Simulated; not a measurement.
Crystal: BiPt.

```
Bi Pt
1.0
     4.31500    0.00000    0.00000
    -2.15750    3.73690    0.00000
     0.00000    0.00000    5.49000
Bi Pt
2 2
Direct
  0.66667 0.33333 0.75000
  0.33333 0.66667 0.25000
  0.00000 0.00000 0.50000
  0.00000 0.00000 0.00000
```

Base run:

- Program: an electronic-structure code
- Functional: LDA
- Potentials or basis: all-electron LAPW, scalar-relativistic
- Cutoff: 257 eV
- Density cutoff: 1027 eV
- Basis error allowed: 0.002 eV/atom
- k mesh: 7 × 7 × 5
- Occupations: fermi-dirac, width 0.05 eV
- Spin: no spin polarisation

Its results: pressure -0.2 GPa.

Problem. The run is repeated on the same cell with these changes: functional from LDA to r2SCAN. What comes out?

Solution. Pressure 5.1 GPa.

Not every run made on this cell is shown here.

Time and hardware: of two timed runs behind this, the shorter needed 84 s of wall time and the longer 1.8 min, on 2 threads of Intel Xeon at 2.5 GHz (Skylake/Cascade Lake). Shared hosts; development build.
